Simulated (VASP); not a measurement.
# CsH (Fm-3m) in VASP: notebook

Runs on CsH. Level: PBE. Tasks: single point, relaxation of cell and atoms.

All numbers are computed with VASP 6.6.1; they aren't measurements. Logs are shortened: lines on timing, memory, paths and dates and some standing lists are left out, and cuts for length are marked.

## 1. Starting point

Symmetry: Fm-3m, No. 225, cubic system. Conventional cell: a = 6.433 Å, b = 6.433 Å, c = 6.433 Å, α = 90.00°, β = 90.00°, γ = 90.00°. Around Cs (site symmetry m-3m) lie 6 H at 3.22 Å. H (site symmetry m-3m) has 6 Cs at 3.22 Å as nearest neighbours.

## 2. Single point, PBE

Contents of INCAR:

```
SYSTEM = CsH
ALGO = Normal ; EDIFF = 1E-6
ENCUT = 520 ; GGA = PE
ISIF = 2 ; ISMEAR = 0
LASPH = .TRUE. ; LCHARG = .TRUE.
LELF = .TRUE. ; LREAL = .FALSE.
LVHAR = .TRUE. ; LWAVE = .FALSE.
NBANDS = 12 ; NELM = 60
PREC = Accurate ; SIGMA = 0.02
```

Contents of KPOINTS:

```
k-points
0
G
  8 8 8
  0 0 0
```

Contents of POSCAR:

```
CsH
1.0
    0.0000000000      3.2165043114      3.2165043114
    3.2165043114      0.0000000000      3.2165043114
    3.2165043114      3.2165043114      0.0000000000
Cs H
1 1
Direct
    0.0000000000      0.0000000000      0.0000000000
    0.5000000000      0.5000000000      0.5000000000
```

Potentials or basis: VASP PAW PBE potentials, release 64 (Cs_sv, H).

Command:

```sh
cat potpaw_PBE.64/Cs_sv/POTCAR potpaw_PBE.64/H/POTCAR > POTCAR
mpirun -np 1 vasp_std > vasp.out
```

OUTCAR:

```text
SYSTEM = CsH
   EDIFF = 1E-6
   ENCUT = 520
   GGA = PE
   ISIF = 2
   ISMEAR = 0
   LASPH = .TRUE.
   LREAL = .FALSE.
   NELM = 60
   PREC = Accurate

 ion  position               nearest neighbor table
   1  0.000  0.000  0.000-
   2  0.500  0.500  0.500-

  LATTYP: Found a face centered cubic cell.
 ALAT       =     6.4330086228

  Lattice vectors:

 A1 = (   0.0000000000,   3.2165043114,   3.2165043114)
 A2 = (   3.2165043114,   0.0000000000,   3.2165043114)
 A3 = (   3.2165043114,   3.2165043114,   0.0000000000)

Analysis of symmetry for initial positions (statically):
=====================================================================
 Subroutine PRICEL returns:
 Original cell was already a primitive cell.

 Routine SETGRP: Setting up the symmetry group for a
 face centered cubic supercell.

 Subroutine GETGRP returns: Found 48 space group operations
 (whereof 48 operations were pure point group operations)
 out of a pool of 48 trial point group operations.

The static configuration has the point symmetry O_h .

Analysis of symmetry for dynamics (positions and initial velocities):
=====================================================================
 Subroutine PRICEL returns:
 Original cell was already a primitive cell.

 Routine SETGRP: Setting up the symmetry group for a
 face centered cubic supercell.

 Subroutine GETGRP returns: Found 48 space group operations
 (whereof 48 operations were pure point group operations)
 out of a pool of 48 trial point group operations.

The dynamic configuration has the point symmetry O_h .

 Subroutine INISYM returns: Found 48 space group operations
 (whereof 48 operations are pure point group operations),
 and found     1 'primitive' translations

----------------------------------------------------------------------------------------

                                     Primitive cell

  volume of cell :      66.5553

  direct lattice vectors                    reciprocal lattice vectors
     0.000000000  3.216504311  3.216504311    -0.155448260  0.155448260  0.155448260
     3.216504311  0.000000000  3.216504311     0.155448260 -0.155448260  0.155448260
     3.216504311  3.216504311  0.000000000     0.155448260  0.155448260 -0.155448260

  length of vectors
     4.548824021  4.548824021  4.548824021     0.269244285  0.269244285  0.269244285

  position of ions in fractional coordinates (direct lattice)
     0.000000000  0.000000000  0.000000000
     0.500000000  0.500000000  0.500000000

  ion indices of the primitive-cell ions
   primitive index   ion index
                 1           1
                 2           2

----------------------------------------------------------------------------------------

 KPOINTS: k-points

Automatic generation of k-mesh.
 Grid dimensions read from file:
 generate k-points for:    8    8    8

 Generating k-lattice:

  Cartesian coordinates                     Fractional coordinates (reciprocal lattice)
    -0.019431033  0.019431033  0.019431033     0.125000000  0.000000000  0.000000000
     0.019431033 -0.019431033  0.019431033     0.000000000  0.125000000  0.000000000
     0.019431033  0.019431033 -0.019431033     0.000000000  0.000000000  0.125000000

  Length of vectors
     0.033655536  0.033655536  0.033655536

  Shift w.r.t. Gamma in fractional coordinates (k-lattice)
     0.000000000  0.000000000  0.000000000

 Subroutine IBZKPT returns following result:
 ===========================================

 Found     29 irreducible k-points:

 Following reciprocal coordinates:
            Coordinates               Weight
  0.000000  0.000000  0.000000      1.000000
  0.125000  0.000000  0.000000      8.000000
  0.250000  0.000000  0.000000      8.000000
  0.375000  0.000000  0.000000      8.000000
  0.500000  0.000000  0.000000      4.000000
  0.125000  0.125000  0.000000      6.000000
[... 16 lines left out ...]
  0.500000  0.250000  0.125000     48.000000
 -0.375000  0.250000  0.125000     24.000000
 [... further k-points ...]
   k-points           NKPTS =     29   k-points in BZ     NKDIM =     29   number of bands    NBANDS=     12
   number of dos      NEDOS =    301   number of ions     NIONS =      2
   total plane-waves  NPLWV =  46656
   dimension x,y,z NGX =    36 NGY =   36 NGZ =   36
   dimension x,y,z NGXF=    72 NGYF=   72 NGZF=   72
   ions per type =               1   1
   NGX,Y,Z   is equivalent  to a cutoff of  13.16, 13.16, 13.16 a.u.
   NGXF,Y,Z  is equivalent  to a cutoff of  26.31, 26.31, 26.31 a.u.
 SYSTEM =  CsH
   PREC   = accura    normal or accurate (medium, high low for compatibility)
   ISTART =      0    job   : 0-new  1-cont  2-samecut
   ICHARG =      2    charge: 1-file 2-atom 10-const
   ISPIN  =      1    spin polarized calculation?
   LNONCOLLINEAR =      F non collinear calculations
   LSORBIT =      F    spin-orbit coupling
   LASPH  =      T    aspherical Exc in radial PAW
   ENCUT  =  520.0 eV  38.22 Ry    6.18 a.u.   8.46  8.46  8.46*2*pi/ulx,y,z
   NELM   =     60;   NELMIN=  2; NELMDL= -5     # of ELM steps
   EDIFF  = 0.1E-05   stopping-criterion for ELM
   LREAL  =      F    real-space projection
   EDIFFG = 0.1E-04   stopping-criterion for IOM
   NSW    =      0    number of steps for IOM
   IBRION =     -1    ionic relax: 0-MD 1-quasi-New 2-CG
   NFREE  =      0    steps in history (QN), initial steepest desc. (CG)
   ISIF   =      2    stress and relaxation
   ISYM   =      2    0-nonsym 1-usesym 2-fastsym
   POTIM  = 0.5000    time-step for ionic-motion
   TEBEG  =    0.0;   TEEND  =   0.0 temperature during run
   PSTRESS=    0.0 pullay stress
   NELECT =      10.0000    total number of electrons
   NUPDOWN=      -1.0000    fix difference up-down
   EMIN   =  10.00;   EMAX   =-10.00  energy-range for DOS
   EFERMI =   0.00;   METHOD = LEGACY
   ISMEAR =     0;   SIGMA  =   0.02  broadening in eV -4-tet -1-fermi 0-gaus
   EFERMI_NEDOS =   21; number of points for ismear=-14 and -15
   IALGO  =     38    algorithm
   IMIX   =      4    mixing-type and parameters
     AMIX     =   0.40;   BMIX     =  1.00
     AMIX_MAG =   1.60;   BMIX_MAG =  1.00
  volume/ion in A,a.u.               =      33.28       224.57
  Fermi-wavevector in a.u.,A,eV,Ry     =   0.870323  1.644673 10.305909  0.757463
  Thomas-Fermi vector in A             =   1.989272
   LORBIT       =      0    0 simple, 1 ext, 2 COOP (PROOUT), +10 PAW based schemes
   GGA     = PE    functional components
   LHFCALC =     F    Hartree Fock is set to
   AEXX    =    0.0000 exact exchange contribution
   IVDW    =     0    specifies the selected vdW correction
   LEPSILON=     F    determine dielectric tensor
   LRPA    =     F    only Hartree local field effects (RPA)
 non-spin polarized calculation
 Gauss-broadening in eV      SIGMA  =   0.02
  energy-cutoff  :      520.00
  volume of cell :       66.56
 maximum number of plane-waves:      1812
 NGX is ok and might be reduce to    36
   NGX = 17   NGY = 17   NGZ = 17

 number of electron      10.0000000 magnetization

 Free energy of the ion-electron system (eV)
  ---------------------------------------------------
  ext. energy  EPLUGINS =         0.00000000
  ---------------------------------------------------
  free energy    TOTEN  =        -4.55161241 eV

  energy without entropy =       -4.55161241  energy(sigma->0) =       -4.55161241

 E-fermi :   0.1351     XC(G=0):  -7.1108

 val. band max:       -0.0139976120   @ k =   0.5000   0.0000   0.0000
 cond. band min:       2.3284142897   @ k =   0.5000   0.0000   0.0000
 fundamental gap:      2.3424119017
 Fermi energy:         0.1351418580

 k-point     1 :       0.0000    0.0000    0.0000
  band No.  band energies     occupation
      1     -21.4414      2.00000
      2      -7.9303      2.00000
      3      -7.9303      2.00000
      4      -7.9303      2.00000
      5      -1.6601      2.00000
      6       5.2112      0.00000
      7       5.2112      0.00000
      8       5.2112      0.00000
      9       5.7709      0.00000
     10       6.9153      0.00000
     11       6.9153      0.00000
     12       8.9828      0.00000

 k-point     2 :       0.1250    0.0000    0.0000
  band No.  band energies     occupation
      1     -21.4314      2.00000
      2      -8.0574      2.00000
      3      -7.9431      2.00000
      4      -7.9431      2.00000
      5      -1.4358      2.00000
      6       4.7179      0.00000
      7       5.3212      0.00000
      8       5.3212      0.00000
      9       5.6451      0.00000
     10       6.6146      0.00000
     11       6.6146      0.00000
     12       9.6056      0.00000

 k-point     3 :       0.2500    0.0000    0.0000
  band No.  band energies     occupation
      1     -21.4072      2.00000
      2      -8.3398      2.00000
      3      -7.9736      2.00000
      4      -7.9736      2.00000
      5      -0.8925      2.00000
      6       3.6467      0.00000
      7       5.2478      0.00000
      8       5.2478      0.00000
      9       5.8884      0.00000
     10       6.6958      0.00000
     11       6.6958      0.00000
     12      10.9822      0.00000
[... 286 lines left out ...]
 k-point    23 :       0.5000    0.2500    0.1250
  band No.  band energies     occupation
      1     -21.3696      2.00000
      2      -8.5251      2.00000
      3      -8.1852      2.00000
      4      -8.0568      2.00000
      5      -0.4763      2.00000
      6       3.3116      0.00000
      7       4.2781      0.00000
      8       5.4776      0.00000
      9       6.7889      0.00000
     10       7.6815      0.00000
     11       8.6648      0.00000
     12       9.7753      0.00000

 k-point    24 :      -0.3750    0.2500    0.1250
  band No.  band energies     occupation
      1     -21.3614      2.00000
      2      -8.5794      2.00000
      3      -8.2086      2.00000
      4      -8.0792      2.00000
      5      -0.3752      2.00000
      6       3.0883      0.00000
      7       4.5226      0.00000
      8       5.3784      0.00000
      9       7.3604      0.00000
     10       7.5553      0.00000
     11       8.9455      0.00000
     12       9.2035      0.00000

 [... further k-points ...]

------------------------ aborting loop because EDIFF is reached ----------------------------------------

  FORCE on cell =-STRESS in cart. coord.  units (eV):
  Direction    XX          YY          ZZ          XY          YZ          ZX
  --------------------------------------------------------------------------------------
  -------------------------------------------------------------------------------------
  Total        0.0083926      0.0083926      0.0083926      0.0000000      0.0000000      0.0000000
  in kB        0.2020338      0.2020338      0.2020338      0.0000000      0.0000000      0.0000000
  external PRESSURE =       0.2020338 kB  Pullay stress =       0.0000000 kB

 VOLUME and BASIS-vectors are now :
 -----------------------------------------------------------------------------
  energy-cutoff  :      520.00
  volume of cell :       66.56
      direct lattice vectors                 reciprocal lattice vectors
     0.000000000  3.216504311  3.216504311    -0.155448260  0.155448260  0.155448260
     3.216504311  0.000000000  3.216504311     0.155448260 -0.155448260  0.155448260
     3.216504311  3.216504311  0.000000000     0.155448260  0.155448260 -0.155448260

 POSITION                                       TOTAL-FORCE (eV/Angst)
 -----------------------------------------------------------------------------------
      0.00000      0.00000      0.00000         0.000000      0.000000     -0.000000
      3.21650      3.21650      3.21650        -0.000000      0.000000      0.000000
 -----------------------------------------------------------------------------------
    total drift:                               -0.000000      0.000000      0.000000

  FREE ENERGIE OF THE ION-ELECTRON SYSTEM (eV)
  ---------------------------------------------------
  free  energy   TOTEN  =        -4.5516124149 eV

  energy  without entropy=       -4.5516124149  energy(sigma->0) =       -4.55161241
```

Run time: 30 s. Hardware: 1 thread of Intel Xeon Platinum 8488C (Sapphire Rapids), shared host; peak memory 0.2 GiB.

What came out:

```
Free energy            : -4.5516 eV
Pressure               : 0.0 GPa
Band gap on the k mesh : 2.34 eV, direct
```

Levels at points of the mesh, in eV from the valence-band top:
```tsv
k point	band 2	band 3	band 4	band 5	band 6	band 7	band 8	band 9
(0.00, 0.00, 0.00)	-7.92	-7.92	-7.92	-1.65	5.23	5.23	5.23	5.78
(0.50, 0.00, 0.00)	-8.68	-8.00	-8.00	0.00	2.34	4.79	4.79	7.34
(0.50, 0.50, 0.00)	-8.57	-8.17	-8.17	-1.08	3.24	5.61	7.86	8.29
```

Caveat: spin-orbit coupling is left out, which moves the levels of the heavy elements. Expect the measured gap to be larger: semilocal functionals such as PBE lack the derivative discontinuity.

## 3. Relaxation of cell and atoms, PBE

This run uses another cell than the first one, of 32.40 Å³/atom, 0.974 times its volume.

Contents of INCAR:

```
SYSTEM = CsH
PREC = Accurate
ENCUT = 600
EDIFF = 1E-7
ISMEAR = 0
SIGMA = 0.02
LREAL = .False.
LASPH = .True.
NELM = 80
ALGO = Normal
ISIF = 3
LWAVE = .False.
LCHARG = .False.
GGA = PE
IBRION = 2
NSW = 100
EDIFFG = -0.005
```

Contents of KPOINTS:

```
regular mesh
0
Gamma
  8 8 8
  0 0 0
```

Contents of POSCAR:

```
CsH
1.0
    0.0000000000      3.1880000000      3.1880000000
    3.1880000000      0.0000000000      3.1880000000
    3.1880000000      3.1880000000      0.0000000000
Cs H
1 1
Direct
    0.0000000000      0.0000000000      0.0000000000
    0.5000000000      0.5000000000      0.5000000000
```

Potentials or basis: VASP PAW PBE potentials, release 64 (Cs_sv, H).

Command:

```sh
cat potpaw_PBE.64/Cs_sv/POTCAR potpaw_PBE.64/H/POTCAR > POTCAR
mpirun -np 1 vasp_std > vasp.out
```

OUTCAR:

```text
SYSTEM = CsH
   PREC = Accurate
   ENCUT = 600
   EDIFF = 1E-7
   ISMEAR = 0
   LREAL = .False.
   LASPH = .True.
   NELM = 80
   ISIF = 3
   GGA = PE
   IBRION = 2
   NSW = 100
   EDIFFG = -0.005

 ion  position               nearest neighbor table
   1  0.000  0.000  0.000-
   2  0.500  0.500  0.500-

  LATTYP: Found a face centered cubic cell.
 ALAT       =     6.3760000000

  Lattice vectors:

 A1 = (   0.0000000000,   3.1880000000,   3.1880000000)
 A2 = (   3.1880000000,   0.0000000000,   3.1880000000)
 A3 = (   3.1880000000,   3.1880000000,   0.0000000000)

Analysis of symmetry for initial positions (statically):
=====================================================================
 Subroutine PRICEL returns:
 Original cell was already a primitive cell.

 Routine SETGRP: Setting up the symmetry group for a
 face centered cubic supercell.

 Subroutine GETGRP returns: Found 48 space group operations
 (whereof 48 operations were pure point group operations)
 out of a pool of 48 trial point group operations.

The static configuration has the point symmetry O_h .

Analysis of symmetry for dynamics (positions and initial velocities):
[... 173 lines left out ...]
  external PRESSURE =       3.0040997 kB  Pullay stress =       0.0000000 kB
[... 95 lines left out ...]
--------------------------------------- Ionic step        4  -------------------------------------------

 number of electron      10.0000001 magnetization

 Free energy of the ion-electron system (eV)
  ---------------------------------------------------
  ext. energy  EPLUGINS =         0.00000000
  ---------------------------------------------------
  free energy    TOTEN  =        -4.55166691 eV

  energy without entropy =       -4.55166691  energy(sigma->0) =       -4.55166691

 E-fermi :   0.0633     XC(G=0):  -7.0951

 val. band max:       -0.0331579770   @ k =   0.5000   0.0000   0.0000
 cond. band min:       2.3139779634   @ k =   0.5000   0.0000   0.0000
 fundamental gap:      2.3471359404
 Fermi energy:         0.0632879939

 k-point     1 :       0.0000    0.0000    0.0000
  band No.  band energies     occupation
      1     -21.4599      2.00000
      2      -7.9525      2.00000
      3      -7.9525      2.00000
      4      -7.9525      2.00000
      5      -1.6705      2.00000
      6       5.1918      0.00000
      7       5.1918      0.00000
      8       5.1918      0.00000
      9       5.7366      0.00000
[... 265 lines left out ...]
 k-point    24 :      -0.3750    0.2500    0.1250
  band No.  band energies     occupation
      1     -21.3813      2.00000
      2      -8.5937      2.00000
      3      -8.2274      2.00000
      4      -8.0997      2.00000
      5      -0.3902      2.00000
      6       3.0706      0.00000
      7       4.5017      0.00000
      8       5.3571      0.00000
      9       7.3302      0.00000

 [... further k-points ...]

------------------------ aborting loop because EDIFF is reached ----------------------------------------

  FORCE on cell =-STRESS in cart. coord.  units (eV):
  Direction    XX          YY          ZZ          XY          YZ          ZX
  --------------------------------------------------------------------------------------
  -------------------------------------------------------------------------------------
  Total       -0.0001773     -0.0001773     -0.0001773     -0.0000000     -0.0000000      0.0000000
  in kB       -0.0042491     -0.0042491     -0.0042491     -0.0000000     -0.0000000      0.0000000
  external PRESSURE =      -0.0042491 kB  Pullay stress =       0.0000000 kB
[... 17 lines left out ...]
  FREE ENERGIE OF THE ION-ELECTRON SYSTEM (eV)
  ---------------------------------------------------
  free  energy   TOTEN  =        -4.5516669125 eV

  energy  without entropy=       -4.5516669125  energy(sigma->0) =       -4.55166691

 reached required accuracy - stopping structural energy minimisation
```

CONTCAR:

```text
CsH
   1.00000000000000
    -0.0000000000000000    3.2210282114461908    3.2210282114461908
     3.2210282114461908   -0.0000000000000000    3.2210282114461908
     3.2210282114461908    3.2210282114461908   -0.0000000000000000
  Cs              H
     1     1
Direct
     0.0000000000000000    0.0000000000000000    0.0000000000000000
     0.5000000000000000    0.5000000000000000    0.5000000000000000

  0.00000000E+00  0.00000000E+00  0.00000000E+00
  0.00000000E+00  0.00000000E+00  0.00000000E+00
```

Wall time 50 s (1 thread of Intel Xeon Platinum 8488C (Sapphire Rapids), shared host); peak memory 0.22 GiB.

Results:

```
Free energy                            : -4.5517 eV
Relaxed volume                         : 33.42 Å³/atom
Relaxed cell                           : a = 4.555 Å, b = 4.555 Å, c = 4.555 Å, α = 60.00°, β = 60.00°, γ = 60.00°
Space group after relaxing (to 0.05 Å) : Fm-3m (No. 225)
Energy gained by relaxing              : 0.9 meV/atom
Ionic steps                            : 4
Pressure after relaxing                : 0.0 GPa
Band gap on the k mesh                 : 2.35 eV, direct
```

The path:
| step | energy change (eV) | largest force (eV/Å) | pressure (GPa) | volume (Å³) |
| --- | --- | --- | --- | --- |
| 1 | 0.0000 | 0.0000 | 0.30 | 64.80 |
| 2 | -0.0009 | 0.0000 | 0.21 | 65.37 |
| 3 | -0.0018 | 0.0000 | -0.04 | 67.11 |
| 4 | -0.0019 | 0.0000 | 0.00 | 66.84 |

Final structure:
```yaml
crystal:
  lattice:
    - [0.00000, 3.22103, 3.22103]
    - [3.22103, 0.00000, 3.22103]
    - [3.22103, 3.22103, 0.00000]
  atoms:
    - { symbol: Cs, position: [0.00000, 0.00000, 0.00000] }
    - { symbol: H, position: [0.50000, 0.50000, 0.50000] }
```

Levels at points of the mesh, in eV from the valence-band top:
```tsv
k point	band 2	band 3	band 4	band 5	band 6	band 7	band 8	band 9
(0.00, 0.00, 0.00)	-7.92	-7.92	-7.92	-1.64	5.22	5.22	5.22	5.77
(0.50, 0.00, 0.00)	-8.67	-8.00	-8.00	0.00	2.35	4.79	4.79	7.32
(0.50, 0.50, 0.00)	-8.56	-8.17	-8.17	-1.07	3.25	5.59	7.84	8.28
```

Caveat: spin-orbit coupling is left out, which moves the levels of the heavy elements.
